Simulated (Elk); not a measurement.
**YbP: Fourier components of the all-electron density**

```
CELL_PARAMETERS angstrom
0.00000 2.90012 2.90012
2.90012 0.00000 2.90012
2.90012 2.90012 0.00000
ATOMIC_POSITIONS crystal
Yb 0.50000 0.50000 0.50000
P 0.00000 0.00000 0.00000
```

Atom numbers follow the list: Yb1, P2.

The cell is the one relaxed in the Materials Project (mp-2390), not relaxed further here; entries there can be hypothetical.

Where the f shell is localised, expect the real compound to differ from this run without U.

No spin–orbit coupling, which matters for the heavy atoms here.

The calculation used DFT, PBE, all-electron APW+lo, Dirac cores, scalar-relativistic bands in Elk 11.2.3 with local patches.

Sampling and basis: a Γ-centred 9×9×9 k mesh, Fermi–Dirac smearing of 0.0544 eV, R·Kmax = 8 on the mean sphere radius, lmax = 10, no spin polarisation; local orbitals for empty d or f shells were added to the species files; no run of a second program bears this one out, and levels, gaps and moments can depend on Elk's basis and start.

|F| is in electrons for the cell listed above (2 atoms), for atoms at rest (no thermal factor, no anomalous dispersion); h k l refer to that cell's reciprocal vectors, one member of each set of equal d and |F|.

**Question.** List the first reflections with d and |F|.

**Answer.** 
```
  h k l  count   d (Å)  sin θ/λ (1/Å)  F modulus (e)
  1 0 0      8  3.3488          0.149          50.68
  1 0 1      6  2.9001          0.172          72.12
 1 0 -1     12  2.0507          0.244          65.43
  2 1 2     24  1.7488          0.286          44.48
  0 2 0      8  1.6744          0.299          60.80
  2 0 2      6  1.4501          0.345          57.38
  1 3 1     24  1.3307          0.376          39.55
  1 2 3     24  1.2970          0.386          54.38
  3 3 2     24  1.1840          0.422          51.87
  3 0 2     24  1.1163          0.448          36.02
  3 0 0      8  1.1163          0.448          36.01
 0 2 -2     12  1.0253          0.488          47.82
 1 -2 2     48  0.9804          0.510          33.35
  0 3 3      6  0.9667          0.517          46.12
  1 4 1     24  0.9667          0.517          46.11
  3 4 1     24  0.9171          0.545          44.57
3 -1 -1     24  0.8845          0.565          31.27
2 -2 -2     24  0.8744          0.572          43.15
  4 4 4      8  0.8372          0.597          41.87
  5 3 3     24  0.8122          0.616          29.56
  4 0 3     24  0.8122          0.616          29.55
2 -1 -3     24  0.8043          0.622          40.65
  5 4 3     48  0.7751          0.645          39.54
  4 5 4     24  0.7551          0.662          28.12
 3 -2 2     48  0.7551          0.662          28.11
  0 4 4      6  0.7250          0.690          37.49
  5 3 5     24  0.7086          0.706          26.87
 4 3 -1     24  0.7034          0.711          36.57
  5 1 0     24  0.7034          0.711          36.60
 0 3 -3     12  0.6836          0.731          35.72
```

**Question.** What is F(000)?

**Answer.** The number of electrons in the cell, 85.

Timing: the Elk run behind this (2 atoms in its input) took 1.8 min (wall time) on one thread of Arm Neoverse N1. The command was `OMP_NUM_THREADS=1 elk`. The host was shared with other jobs.
